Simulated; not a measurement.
## How far is PAW off for YAu?

```
CELL_PARAMETERS angstrom
3.58665 0.00000 0.00000
0.00000 3.58665 0.00000
0.00000 0.00000 3.58665
ATOMIC_POSITIONS crystal
Y 0.50000 0.50000 0.50000
Au 0.00000 0.00000 0.00000
```

Atom numbers follow the list: Y1, Au2.

The conventional cell has a = 3.587 Å, b = 3.587 Å, c = 3.587 Å, α = 90.00°, β = 90.00°, γ = 90.00°. Around Y (atom 1) lie 8 Au at 3.11 Å. Around Au (atom 2) lie 8 Y at 3.11 Å.

The cell is the one relaxed in the Materials Project (mp-11261), not relaxed further here; entries there can be hypothetical.

No spin–orbit coupling, which matters for the heavy atoms here.

Levels of theory: DFT, PBE, PAW with the program's default frozen-core files, scalar-relativistic; DFT, PBE, all-electron PAW with datasets made for the crystal, scalar-relativistic; DFT, PBE, all-electron LAPW, scalar-relativistic.

For PAW: a Γ-centred 10×10×10 k mesh, Fermi–Dirac smearing of 0.03 eV, cutoff 420 eV, no spin polarisation. The crystal-made all-electron datasets (AE datasets) take a cutoff of 260 eV at this cell. LAPW targets a basis error of 0.25 meV/atom. The runs share mesh, smearing and spin set-up. Plane-wave (PAW) pressures include the program's estimate of the Pulay term.

Stress and pressure are positive in compression.

Levels count from the Fermi level.

| quantity | PAW | AE datasets | LAPW |
| --- | --- | --- | --- |
| pressure (GPa) | 1.55 | 1.55 | 1.55 |
| highest filled level at M (eV) | -2.754 | -2.755 | -2.755 |
| lowest empty level at M (eV) | 0.191 | 0.191 | 0.191 |
| highest filled level at X (eV) | -2.958 | -2.958 | -2.958 |
| lowest empty level at X (eV) | 0.015 | 0.015 | 0.015 |
| highest filled level at R (eV) | -0.043 | -0.046 | -0.046 |

PAW's pressure differs from the LAPW value by about 0.01 GPa or less. Datasets made for the crystal and LAPW share parts of one code, so their agreement isn't an independent check.

Timing: 3 timed runs behind this (inputs of 2 atoms) needed 9.2 to 16 s of wall time each, on one thread (processor not recorded). Launch command: `dft run input.yaml --threads 1 --pin off --max-ram 2048MiB --backend cpu --events-out ev --progress --plain --runs-dir out`. The program was a development build.
